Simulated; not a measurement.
# Property card for In$_{2}$Bi

Theory: DFT PBE, scalar-relativistic, plane waves, PAW.

Settings: cutoff 420 eV, Γ-centred mesh 9×9×6 on the computed 6-atom cell, Gaussian smearing of 0.10 eV; no spin polarisation.

The structure is relaxed at this level of theory with its symmetry kept. Whether it is the stable form of this composition wasn't checked.

Symmetry: P6_3/mmc, No. 194, hexagonal system. Conventional cell: a = 5.536 Å, b = 5.536 Å, c = 6.743 Å, α = 90.00°, β = 90.00°, γ = 120.00°. Around In (site symmetry -3m) lie 8 In at 3.37 to 3.61 Å and 6 Bi at 3.61 Å. Around In (site symmetry -6m2) lie 5 Bi at 3.20 to 3.37 Å and 6 In at 3.61 Å. Bi (site symmetry -6m2) has 11 In at 3.20 to 3.61 Å as nearest neighbours.

- Volume per atom: 201.3 bohr³
- Formation energy from the elements' standard states (uncorrected): +0.008 eV/atom
- Kohn–Sham band gap: none (metal)
- Density of states at the Fermi level: 2.92 states/eV per cell
- Löwdin character within 0.5 eV of the Fermi level: In 5p 41 %, Bi 6p 35 %, In 5s 18 %
- Bulk modulus: 36 GPa
- Its pressure derivative: 5.3
- Bader charges (e): In (2 in the cell) 0.16, In (2 in the cell) 0.16, Bi (2 in the cell) -0.32

Spin-orbit coupling is left out, which matters for the bands of heavy elements.

Cost: 9 runs of about 12 core-minutes in all, on Arm Neoverse V2 (shared hosts).